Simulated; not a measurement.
# Convergence test, ScAl

The calculation used DFT PBE, scalar-relativistic, plane waves, PAW.

```cif
data_structure
_symmetry_space_group_name_H-M 'P 1'
_symmetry_Int_Tables_number 1
_cell_length_a 3.3703
_cell_length_b 3.3703
_cell_length_c 3.3703
_cell_angle_alpha 90.000
_cell_angle_beta 90.000
_cell_angle_gamma 90.000
_cell_volume 38.28
loop_
_atom_site_label
_atom_site_type_symbol
_atom_site_fract_x
_atom_site_fract_y
_atom_site_fract_z
_atom_site_occupancy
Sc1 Sc 0.50000 0.50000 0.50000 1
Al1 Al 0.00000 0.00000 0.00000 1
```

| Item | Value |
| --- | --- |
| plane-wave cutoff | 420 eV |
| Γ-centred k-mesh | 12×12×12 |
| spin treatment | unpolarised |

The atoms stay fixed while the occupation rule is varied. ΔE is the energy extrapolated to zero smearing, less that of the reference run (12×12×12 Γ-centred mesh, Gaussian smearing 0.1 eV). The cell isn't necessarily relaxed at this level. Pressure is positive in compression.

| rule, width (eV) | ΔE (meV/atom) | ΔF, free energy (meV/atom) | P (GPa) |
| --- | --- | --- | --- |
| Gaussian 0.1 | 0.00 | 0.00 | 0.59 |
| Gaussian 0.02 | 0.01 | 0.93 | 0.52 |
| Gaussian 0.05 | 0.00 | 0.72 | 0.55 |
| Gaussian 0.2 | 0.18 | -3.10 | 0.64 |
| Fermi–Dirac 0.1 | 0.58 | -6.05 | 0.68 |
| Methfessel–Paxton 0.01 | 0.03 | 0.99 | 0.51 |
| Methfessel–Paxton 0.05 | 0.02 | 0.99 | 0.52 |
| Methfessel–Paxton 0.1 | 0.00 | 1.00 | 0.56 |
| Methfessel–Paxton 0.2 | 0.08 | 1.15 | 0.58 |
| Methfessel–Paxton 0.5 | 1.32 | 6.45 | 0.50 |
| cold 0.02 | 0.00 | 0.97 | 0.51 |
| cold 0.3 | 0.03 | 1.34 | 0.57 |
| tetrahedron | 0.23 | 1.20 | 0.50 |

1 further run of this set didn't finish or converge.

Run times: 13 timed runs behind this (PBE single point; inputs of 2 atoms) took 1.6 to 2.3 s of wall time each (median 1.7 s), on one thread of Arm Neoverse V2. Launch command: `dft run input.yaml --threads 1 --pin off --max-ram 2560MiB --backend cpu --events-out ev --progress --plain --runs-dir out`. The hosts were shared, and the program was a development build.
